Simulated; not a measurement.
# FeO2 (R-3m): further runs, part 2 of 2

## 3. Projected density of states, PBEsol+U, collinear spin, ferromagnetic start

Input file input.yaml:

```yaml
crystal:
  lattice:
    - [1.4958539147, 0.8636316603, 4.9211385085]
    - [-1.4958539147, 0.8636316603, 4.9211385085]
    - [0.0, -1.7272633207, 4.9211385085]
  atoms:
    - { symbol: Fe, position: [0.5, 0.5, 0.5], spin: 3.0 }
    - { symbol: O, position: [0.232084, 0.232084, 0.232084] }
    - { symbol: O, position: [0.767916, 0.767916, 0.767916] }
hamiltonian:
  xc: pbesol
  pseudopotentials: { kind: paw }
  hubbard: { sites: [{ species: Fe, l: d, u_eff: 3.0 }] }
magnetization:
  spin_polarized: true
kpoints:
  mp_grid: { grid: [10, 10, 10] }
scf:
  occupations: { method: fermi_dirac, width: 0.05 }
  n_extra_bands: 7
output:
  forces: true
  stress: true
  eigenvalues: true
  dos: { projected: true, de: 0.05, nscf_kmesh: { grid: [15, 15, 15] } }
```

Potentials or basis: built-in PAW.

Launch:

```sh
> dft run input.yaml --threads 2 --pin off --max-ram 5632MiB --backend cpu --events-out ev --progress --plain --runs-dir out
```

Log:

```text
Warning: RAYON_NUM_THREADS=2 ignored (pool sized by the plan → 2); use --threads N
basis.fft_grid_basis auto: the FFT boxes are laid along the combinations [[1, 0, -1], [0, 1, -1], [0, 0, 1]] of the cell's own vectors, 2.992, 2.992 and 5.215 Å long. The dense box has 20×20×36 points. Along the cell's own vectors, as sized, it would have 36×36×36, 3.24 times as many. Of the 12 symmetry operations that the crystal satisfies within crystal.symmetry.tolerance (time reversal apart; of a slab, those that keep its plane) the dense box along the cell's own vectors carries 12, and the one as laid loses 8 of those. basis.fft_grid_basis: typed keeps the cell's own vectors: state it where this run's energies or levels are differenced outside the engine with another run's, or held beside a run that keeps those vectors.
Fe: projections on atomic orbitals take those of the free atom [Ne] 3s2 3p6 3d6 4s2, of charge +0.00 (hamiltonian.pseudopotentials.projection_atoms); the dataset's partial waves leave at most 1.1e-6 of an orbital's norm unspanned inside its sphere
O: projections on atomic orbitals take those of the free atom [He] 2s2 2p4, of charge +0.00 (hamiltonian.pseudopotentials.projection_atoms); the dataset's partial waves leave at most 1.9e-8 of an orbital's norm unspanned inside its sphere
scf.n_extra_bands = 7 over 14 filled bands (N_el = 28.0): the run solves 21 bands
Engine: dft, aarch64-unknown-linux-gnu
Pseudopotentials: kind: paw
Pseudopotential: Fe, paw, valence charge 16, recommended cutoff 420 eV (normal), Fe.paw
Pseudopotential: O, paw, valence charge 6, recommended cutoff 420 eV (normal), O.paw
Functional definition: PBEsol
  exchange = pbesol_x
  correlation = pbesol_c
Crystal: 3 atoms, lattice volume = 38.145 Å³
Basis set: ecut = 420 eV, 707 PW (Γ), FFT grids on a1−a3, a2−a3, a3, exchange–correlation on 40×40×72 points (8 copies of the dense FFT grid, shifted against one another)
Bands: 21, of which v1, the nominal top of the filled ones, is band 14 counted from 1 (13 counted from 0)
Symmetry: 12 space group operations
Space group: R-3m (ITA 166), of the structure as read, at distance tolerance 3.4e-5 Å
Magnetic group: BNS 166.97 (UNI 1327), of the structure as read, at distance tolerance 3.4e-5 Å
k-points: 116 of 1000
Non-local potential: Fe, projectors of the file, l = 0: 3, l = 1: 2, l = 2: 3, l = 3: 1
Non-local potential: O, projectors of the file, l = 0: 2, l = 1: 2, l = 2: 1
PAW form: soft (Blöchl's): semilocal exchange-correlation on the pseudo side does not see the compensation charge
PAW frozen core: Fe, regenerated for the run's functional, and the local potential with it (the file was generated under x = pbe(κ = 0.804, μ = 0.2195149727645171), c = pbe(β = 0.06672455060314922))
PAW frozen core: O, regenerated for the run's functional, and the local potential with it (the file was generated under x = pbe(κ = 0.804, μ = 0.2195149727645171), c = pbe(β = 0.06672455060314922))
PAW one-centre angular grid: Fe, 590 points (default); XC on 64 Gauss nodes
PAW one-centre angular grid: O, 110 points (default); XC on 64 Gauss nodes
Initial density: superposition of atomic densities (chi_scale 0.1, normalization cell, long waves kept (reshape's long-wave potential 0.18 eV rms))
Starting moments: Σ|m| = 3 μB on 1 of 3 sites
Initial wavefunctions: pseudopotential atomic-orbital guess
Functional: x = pbesol(κ = 0.804, μ = 0.12345679012345678), c = pbesol(β = 0.046)
SCF iter   1: F=—  HF=-5569.517357 eV  |F-HF|=—  |Δ(HF+E_count)|=         —  Δρ=2.93e-1 (↑1.27e-1 ↓2.93e-1)  dr2=6.63e1  dr2_m=3.35e0  M=1.309 μB ∫|m|=1.317 μB  β_m=0.30  ethr=3.10e-3  ⟨swp⟩=5.7  Hψ=21370  notcnv=0
preconditioner: auto → none  [metal: Δε(μ)=0.008 eV  Ē_g=14.130 eV  σ=0.050 eV  W_gap=0.04  n_scr=16 (ndim 8)  ℏωp=26.9 eV  f_vac=0.181  D(μ)=3.17/eV (n_scr^D=36)  sad-step TF]
SCF iter   2: F=—  HF=-5569.114409 eV  |F-HF|=—  |Δ(HF+E_count)|=   4.03e-1  Δρ=2.16e-1 (↑9.54e-2 ↓2.16e-1)  dr2=2.37e1  dr2_m=2.79e0  M=4.000 μB ∫|m|=4.009 μB  β_m=1.00  ethr=3.10e-3  ⟨swp⟩=4.0  Hψ=13628  notcnv=0  defer=226
SCF iter   3: F=—  HF=-5566.040767 eV  |F-HF|=—  |Δ(HF+E_count)|=    3.07e0  Δρ=8.68e-2 (↑6.63e-2 ↓8.68e-2)  dr2=7.32e0  dr2_m=5.66e-2  M=4.000 μB ∫|m|=4.079 μB  β_m=1.00  ethr=3.10e-3  ⟨swp⟩=3.1  Hψ=12135  notcnv=0  defer=178
SCF iter   4: F=—  HF=-5565.642110 eV  |F-HF|=—  |Δ(HF+E_count)|=   3.99e-1  Δρ=2.00e-2 (↑2.00e-2 ↓1.79e-2)  dr2=3.53e-1  dr2_m=1.46e-2  M=3.987 μB ∫|m|=4.024 μB  β_m=0.30  ethr=3.10e-3  ⟨swp⟩=3.3  Hψ=11702  notcnv=0  defer=222
SCF iter   5: F=—  HF=-5566.006341 eV  |F-HF|=—  |Δ(HF+E_count)|=   3.64e-1  Δρ=6.81e-3 (↑6.81e-3 ↓5.51e-3)  dr2=6.17e-3  dr2_m=1.14e-2  M=3.984 μB ∫|m|=4.008 μB  β_m=0.30  ethr=1.26e-3  ⟨swp⟩=2.1  Hψ=6995  notcnv=0  defer=223
SCF iter   6: F=—  HF=-5566.175344 eV  |F-HF|=—  |Δ(HF+E_count)|=   1.69e-1  Δρ=5.36e-3 (↑5.36e-3 ↓4.80e-3)  dr2=1.09e-3  dr2_m=8.21e-3  M=3.998 μB ∫|m|=4.020 μB  β_m=1.00  ethr=2.20e-5  ⟨swp⟩=2.0  Hψ=9247  notcnv=0  defer=223
[... 42 lines left out ...]
SCF iter   6: F=—  HF=-5566.342804 eV  |F-HF|=—  |Δ(HF+E_count)|=   1.09e-7  Δρ=8.06e-6 (↑8.06e-6 ↓3.77e-6)  dr2=3.67e-8  dr2_m=4.38e-9  M=2.005 μB ∫|m|=2.798 μB  ethr=3.57e-10  ⟨swp⟩=1.9  Hψ=14690  notcnv=0
SCF iter   7: F=-5566.342804 eV  HF=-5566.342804 eV  |F-HF|=3.66e-10  |Δ(HF+E_count)|=   9.70e-9  Δρ=1.18e-6 (↑1.18e-6 ↓9.61e-7)  dr2=5.09e-10  dr2_m=2.18e-10  M=2.005 μB ∫|m|=2.798 μB  ethr=1.31e-10  ⟨swp⟩=1.0  Hψ=12381  notcnv=0
SCF iter   8: F=-5566.342804 eV  HF=-5566.342804 eV  |F-HF|=3.72e-10  |Δ(HF+E_count)|=  1.46e-11  Δρ=1.19e-6 (↑1.19e-6 ↓9.65e-7)  dr2=5.16e-10  dr2_m=2.20e-10  M=2.005 μB ∫|m|=2.798 μB  ethr=1.82e-12  ⟨swp⟩=1.0  Hψ=15659  notcnv=0
SCF 4 converged in 8 iterations: F = -5566.342804 eV  dr2 = 5.16e-10
an SCF from another whole filling of 1 corrected shell (1 electron), with the run's symmetry operations kept, reached no lower state that the run goes on to. This is no proof of a minimum. Whole fillings of corrected shells: 3 of 3 tried, 0 with no close
NSCF: frozen V_eff on 344 k-points
SCF converged after 20 iterations
Magnetization: 4.0000 μB (16.0000 up, 12.0000 down)
Absolute magnetization: 4.0380 μB (∫|ρ↑−ρ↓|, with the PAW one-centre terms)
Spin contamination: 0.1493 ħ² per cell (⟨S²⟩ above its minimum at these occupations)
Per-site moments (μB) at R_I (Å): [(3.45310786609381, 0.8163098722788308), (0.08924336086683719, 0.8163098722788312), (0.0892433608668376, 0.8163098722788308)]
Free energy (F): -5566.355226 eV
Harris-Foulkes:  -5566.355226 eV  (|F-HF|=1.24e-8)
Internal energy: -5566.336698 eV  (E = F + TS)
E sigma→0 (E₀):  -5566.345962 eV
Entropy (-TS):   -0.018528 eV (-6.176 meV/atom)
Fermi energy:    5.806846 eV
--- Per-component energies (eV) ---
  E_band       = -479.604374
  E_kinetic    = 680.433874
  E_local      = -4492.810679  (includes V_loc(G=0)·N_el)
  E_nonlocal   = 317.959022
  E_hartree    = 1856.360681
  E_xc         = -258.005189
  E_vxc        = -331.937680  (∫ρ·V_xc dr)
  E_hubbard    = 1.496866  (on-site DFT+U / exact-exchange correction)
  E_vhub       = -5.785109  (the Hubbard potential's part of the band-sum identity)
  E_paw        = -1635.137764  (= ΣΔE_a)
  E_vpaw       = -360.204837  (= ΣTr[D̂ρ^β])
  E_aug_tail   = 0.005726  (compensation charges beyond the density's cutoff)
  E_ewald      = -2036.889013
  E_core_change = 0.249777  (= ΣΔE_core)
  E_smearing   = -0.018528  (= −TS)
  E_closure    = 0.000000  (closes the sum)
  Σ components = -5566.355226   (vs F -5566.355226, Δ=0.00e0)
--- Forces (eV/Å), atoms counted from 1 ---
  atom   1  Fe     0.00000000     0.00000000     0.00000000
  atom   2  O      0.00000000     0.00000000    -0.54175251
  atom   3  O      0.00000000    -0.00000000     0.54175251
  max |Σ_I F_I| component: 0.00e0 eV/Å
--- Stress (GPa, compression-positive) ---
       -8.656683       0.000000       0.000000
        0.000000      -8.656683      -0.000000
        0.000000      -0.000000      -4.982312
  P = ⅓ Tr σ = -7.4319 GPa (-74.319 kbar)
--- Band table (eV; the first three rows and the last of 232) ---
  k-point 0 ↑: bands = ["-85.2430", "-51.4094", "-51.2623", "-51.2623", "-13.2458", "-11.2305", "-1.6190", "-1.6015", "-1.6015", "-0.1031", "-0.1031", "3.2442", "4.2917", "4.2917", "4.5982", "6.3725", "6.3725", "11.3288", "14.6052", "18.2745", "22.5571"]
  k-point 1 ↑: bands = ["-85.2425", "-51.4088", "-51.2672", "-51.2634", "-13.1393", "-11.2702", "-1.5749", "-1.5072", "-1.5054", "-0.1583", "-0.1540", "3.0956", "4.0606", "4.2429", "4.6915", "6.0469", "6.3132", "11.7955", "15.0216", "18.2993", "21.6847"]
  k-point 2 ↑: bands = ["-85.2413", "-51.4070", "-51.2801", "-51.2665", "-12.8476", "-11.3739", "-1.5303", "-1.2614", "-1.1935", "-0.2717", "-0.2667", "2.6588", "3.6744", "4.0290", "4.8205", "5.3388", "6.2193", "12.9412", "16.0009", "18.3490", "20.2484"]
  k-point 115 ↓: bands = ["-80.8714", "-47.0695", "-47.0200", "-47.0200", "-12.9114", "-11.1344", "1.2337", "1.2337", "1.6904", "4.0524", "4.3705", "4.3705", "6.4350", "6.4350", "7.5963", "8.9091", "8.9091", "13.8558", "13.9973", "18.3098", "23.7733"]
Occupation matrices written to <dir>
```

occupation_matrices:

```text
# The occupation matrices of the corrected shells as a run of the program 0.0.0 ended. An entry of
# hamiltonian.hubbard.sites starts from them by `starting_ns: <path of this file>`, where that key's refused
# combinations let it.
# Free energy -5566.355226 eV.
# projection_atom_Fe: [Ne] 3s2 3p6 3d6 4s2
# projection_atom_O: [He] 2s2 2p4
[... 22 lines left out ...]
      - [0.0, 0.053508072766108444, 0.0, 0.0, 0.9511063739094954]
  site0_d_down:
    matrix:
      - [0.12122972552970046, -2.168404344971009e-19, -7.53866587210883e-13, 7.254205916518153e-13, 0.0]
      - [-2.168404344971009e-19, 0.24976175955282212, 1.0842021724855044e-19, 2.168404344971009e-19, -0.12368617241605602]
      - [-7.538674545726209e-13, -3.2526065174565133e-19, 0.24976175955114657, -0.12368617241614266, 0.0]
      - [7.254205916518153e-13, 2.168404344971009e-19, -0.12368617241614262, 0.236978020995179, 0.0]
      - [0.0, -0.12368617241605602, 0.0, 0.0, 0.2369780209935035]
```

Wall time 2.6 min (2 threads of Arm Neoverse V2, shared host); peak memory 1.3 GiB.

Results:

```
Free energy                          : -5566.3552 eV
Pressure                             : -7.4 GPa
Largest force                        : 0.542 eV/Å
Band gap on the k mesh               : none (metal or under the smearing width)
Net moment                           : 4.00 μB per cell
Absolute moment                      : 4.04 μB per cell
Site moments                         : Fe +3.45; O +0.09 μB
Density of states at the Fermi level : 2.81 states/eV per cell
```

Forces in eV/Å, atoms in the order of the input:
```
Fe   0.000  0.000  0.000
O    0.000  0.000 -0.542
O    0.000  0.000  0.542
```

Levels at points of the mesh, in eV from the Fermi level:
Spin up:
```tsv
k point	band 12	band 13	band 14	band 15	band 16	band 17	band 18	band 19	band 20	band 21
(0.00, 0.00, 0.00)	-2.56	-1.52	-1.52	-1.21	0.57	0.57	5.52	8.80	12.47	16.75
(0.00, 0.00, -0.50)	-4.49	-3.59	-2.99	-2.12	-0.21	0.46	10.74	10.87	11.96	14.17
(0.00, -0.50, -0.50)	-4.67	-3.71	-3.04	-1.93	0.08	0.52	9.81	10.63	12.29	13.47
(-0.50, -0.50, -0.50)	-2.20	-2.09	-1.54	-1.54	0.58	0.58	7.20	7.77	12.08	17.00
```
Spin down:
```tsv
k point	band 10	band 11	band 12	band 13	band 14	band 15
(0.00, 0.00, 0.00)	-1.41	-1.41	-0.84	0.63	0.63	1.77
(0.00, 0.00, -0.50)	-2.85	-2.82	-1.80	0.79	1.13	1.33
(0.00, -0.50, -0.50)	-2.88	-2.54	-1.63	0.73	1.14	1.32
(-0.50, -0.50, -0.50)	-1.75	-1.44	-1.44	0.63	0.63	1.79
```

States per cell in windows of 1 eV (zero at the Fermi level; states under -8 eV left out):
| from (eV) | up | down | O 2p down | O 2p up | Fe 3d down | Fe 3d up | Fe 4s up | O 2s up |
| --- | --- | --- | --- | --- | --- | --- | --- | --- |
| -8.0 | 1.65 | 0.00 | 0.00 | 0.38 | 0.00 | 1.24 | 0.01 | 0.02 |
| -7.0 | 2.23 | 0.00 | 0.00 | 0.29 | 0.00 | 1.90 | 0.01 | 0.03 |
| -6.0 | 1.11 | 0.65 | 0.48 | 0.19 | 0.10 | 0.85 | 0.01 | 0.06 |
| -5.0 | 0.50 | 2.09 | 1.49 | 0.36 | 0.50 | 0.09 | 0.05 | 0.01 |
| -4.0 | 1.02 | 0.94 | 0.72 | 0.72 | 0.20 | 0.19 | 0.04 | 0.04 |
| -3.0 | 1.50 | 1.32 | 1.02 | 1.28 | 0.26 | 0.17 | 0.01 | 0.02 |
| -2.0 | 0.97 | 0.89 | 0.82 | 0.91 | 0.05 | 0.04 | 0.00 | 0.01 |
| -1.0 | 1.18 | 0.12 | 0.11 | 0.93 | 0.00 | 0.22 | 0.00 | 0.01 |
| 0.0 | 0.82 | 1.02 | 0.07 | 0.65 | 0.93 | 0.16 | 0.00 | 0.00 |
| 1.0 | 0.00 | 1.98 | 0.25 | 0.00 | 1.71 | 0.00 | 0.00 | 0.00 |
| 2.0 | 0.00 | 2.00 | 0.78 | 0.00 | 1.15 | 0.00 | 0.00 | 0.00 |
| 3.0 | 0.00 | 0.00 | 0.00 | 0.00 | 0.00 | 0.00 | 0.00 | 0.00 |
| 4.0 | 0.00 | 0.00 | 0.00 | 0.00 | 0.00 | 0.00 | 0.00 | 0.00 |
| 5.0 | 0.01 | 0.00 | 0.00 | 0.00 | 0.00 | 0.00 | 0.01 | 0.00 |
| 6.0 | 0.07 | 0.04 | 0.00 | 0.01 | 0.00 | 0.00 | 0.04 | 0.01 |
| 7.0 | 0.13 | 0.09 | 0.01 | 0.01 | 0.00 | 0.00 | 0.07 | 0.02 |

Eigenvalues of the final occupation matrices:
```csv
site,spin,trace,eigenvalues
site 1,1,4.76,0.89 0.89 1.00 1.00 1.00
site 1,2,1.09,0.12 0.12 0.12 0.37 0.37
```

Caveat: the magnetic or orbital state may not be the lowest; the pressure holds a Pulay correction of +0.7 GPa for the finite cutoff; a cell with one magnetic atom can't hold antiferromagnetic order, which such compounds often take; the PAW data sets come from PBE, with cores solved anew for the run's functional, which leaves a small shift of forces and pressure.
